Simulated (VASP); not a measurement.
# SnS2: relaxation of cell and atoms with PBEsol+D3(BJ)

The system is SnS2.

```
CELL_PARAMETERS angstrom
3.67585 0.00000 0.00000
-1.83792 3.18338 0.00000
0.00000 0.00000 12.33895
ATOMIC_POSITIONS crystal
Sn 0.33333 0.66667 0.62501
Sn 0.66667 0.33333 0.12501
S 0.66667 0.33333 0.74340
S 0.33333 0.66667 0.24340
S 0.00000 0.00000 0.00659
S 0.00000 0.00000 0.50659
```

Measurements of this composition are mostly on another form, of space group No. 164.

```yaml
Program: VASP 6.6.1
Task: relaxation of cell and atoms
Functional: PBEsol
Dispersion: D3(BJ)
Potentials_or_basis: VASP PAW PBE potentials, release 64 (Sn_d, S)
Cutoff: 600 eV
k_mesh: 9 × 9 × 4
Occupations: gaussian, width 0.02 eV
Spin: no spin polarisation
Further_INCAR_settings: ALGO = Fast; EDIFF = 1e-07; IBRION = 2; EDIFFG = -0.004; NSW = 80; ISIF = 3
```

```
Relaxed volume                         : 21.17 Å³/atom
Relaxed cell                           : a = 3.623 Å, b = 3.623 Å, c = 11.174 Å, α = 90.00°, β = 90.00°, γ = 120.00°
Space group after relaxing (to 0.05 Å) : P6_3mc (No. 186)
Energy gained by relaxing              : 28.1 meV/atom
Ionic steps                            : 19
Pressure after relaxing                : 0.0 GPa
Band gap on the k mesh                 : 0.85 eV, indirect (least direct gap 1.30 eV)
Dispersion energy per atom             : -0.306 eV
```

The path:
| step | energy change (eV) | largest force (eV/Å) | pressure (GPa) | volume (Å³) |
| --- | --- | --- | --- | --- |
| 1 | 0.0000 | 0.0622 | -2.43 | 144.39 |
| 2 | -0.0275 | 0.5515 | 1.69 | 136.90 |
| 3 | -0.0399 | 0.3688 | 0.12 | 139.50 |
| 4 | -0.0601 | 0.2445 | 0.00 | 138.30 |
| 5 | -0.0724 | 0.0358 | -0.17 | 136.33 |
| 6 | -0.0907 | 0.0346 | -0.16 | 135.06 |
| 7 | -0.1373 | 0.0367 | 0.03 | 131.21 |
| 8 | -0.1544 | 0.0602 | 1.34 | 123.45 |
| 9 | -0.1642 | 0.0693 | 0.69 | 126.83 |
| 10 | -0.1648 | 0.0678 | 0.79 | 126.16 |
| 11 | -0.1529 | 0.2409 | -1.80 | 128.78 |
| 12 | -0.1681 | 0.0464 | -0.04 | 126.99 |
| 13 | -0.1685 | 0.0163 | 0.02 | 127.01 |
| 14 | -0.1686 | 0.0103 | 0.01 | 127.01 |
| 15 | -0.1686 | 0.0091 | 0.01 | 127.01 |
| 16 | -0.1686 | 0.0079 | -0.01 | 127.05 |
| 17 | -0.1686 | 0.0040 | 0.00 | 127.03 |
| 18 | -0.1686 | 0.0044 | 0.00 | 127.03 |
| 19 | -0.1686 | 0.0006 | 0.02 | 127.04 |

Final structure:
```yaml
crystal:
  lattice:
    - [3.62328, 0.00000, 0.00000]
    - [-1.81164, 3.13785, 0.00000]
    - [0.00000, 0.00000, 11.17371]
  atoms:
    - { symbol: Sn, position: [0.33333, 0.66667, 0.62516] }
    - { symbol: Sn, position: [0.66667, 0.33333, 0.12516] }
    - { symbol: S, position: [0.66667, 0.33333, 0.75696] }
    - { symbol: S, position: [0.33333, 0.66667, 0.25696] }
    - { symbol: S, position: [0.00000, 0.00000, 0.99288] }
    - { symbol: S, position: [0.00000, 0.00000, 0.49288] }
```

Levels at points of the mesh, in eV from the valence-band top:
```csv
k point,band 22,band 23,band 24,band 25,band 26,band 27,band 28,band 29,band 30,band 31
"(0.00, 0.00, 0.00)",-0.70,-0.70,-0.44,-0.44,-0.01,1.65,3.12,3.21,3.47,4.88
"(0.00, 0.00, 0.50)",-1.01,-0.54,-0.54,-0.54,-0.54,2.56,2.56,3.33,3.33,4.98
```

Run time: 28 min on 1 thread of Intel(R) Xeon(R) 6975P-C (Granite Rapids) (shared host), peak memory 0.45 GiB.

Caveat: the PAW data sets were made with another functional, which shifts forces and pressure a little; spin-orbit coupling is left out, which moves the levels of the heavy elements; an odd mesh through Γ misses points on the zone boundary, where band edges often lie.
